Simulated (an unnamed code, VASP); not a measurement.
# Two plane-wave programs on MgH2O2

```xyz
15
Lattice="5.3498 0.0000 0.0000 -2.6749 4.6331 0.0000 0.0000 0.0000 4.4014" Properties=species:S:1:pos:R:3 pbc="T T T"
Mg    0.0000    0.0000    0.0000
Mg    0.0000    3.0887   -0.0762
Mg    2.6749    1.5444    4.4776
H     0.6295    1.6822    1.9789
H     0.9033    4.3372    1.9789
H    -1.5329    3.2468    1.9789
H     2.0454    2.9509    2.4225
H     1.7716    0.2959    2.4225
H     4.2078    1.3863    2.4225
O     0.8695    1.5571    1.0461
O     0.8917    4.6075    1.0461
O    -1.7612    3.1015    1.0461
O     1.8054    3.0760    3.3553
O     1.7832    0.0256    3.3553
O     4.4361    1.5315    3.3553
```

Alike in both runs: functional PBE; k mesh 5 × 5 × 6; occupations fermi-dirac, width 0.02 eV; no spin polarisation.

The unnamed code relaxed the structure, and its values are those at the end. VASP's run is a single point on that final structure, the one shown.

|  | VASP | unnamed code |
| --- | --- | --- |
| version | VASP 6.6.1 | unnamed code |
| potentials or method | VASP PAW PBE potentials, release 64 (Mg, H, O) | plane-wave PAW, scalar-relativistic |
| plane-wave cutoff (eV) | 520 | 420 |
| valence electrons in the cell | 48 | 72 |

|  | VASP | unnamed code | unnamed code less VASP |
| --- | --- | --- | --- |
| gap on the k mesh at the Fermi level (eV) | 5.04 | 5.06 | +0.021 |
| pressure (GPa) | 8.3 | 8.7 | +0.37 |
| rms of the force components (eV/Å) | 0.060 | 0.004 | -0.0561 |

The two sets of potentials don't hold the same shells in valence. The unnamed code warned: «stress_scf_threshold_loose».

Caveats: an odd mesh through Γ misses points on the zone boundary, where band edges often lie.

Time and hardware:

- unnamed code: 29 s of wall time on 1 thread of an Intel Xeon 6975P-C (Granite Rapids), started by `dft run input.yaml --threads 1 --pin off --max-ram 2560MiB --backend cpu --events-out ev --progress --plain --runs-dir out`.

Each time is that of a single run on a host shared with other jobs, which can slow it. The unnamed code's time covers its whole relaxation, of 7 steps. The unnamed code was a development build. These times show the scale of the cost.
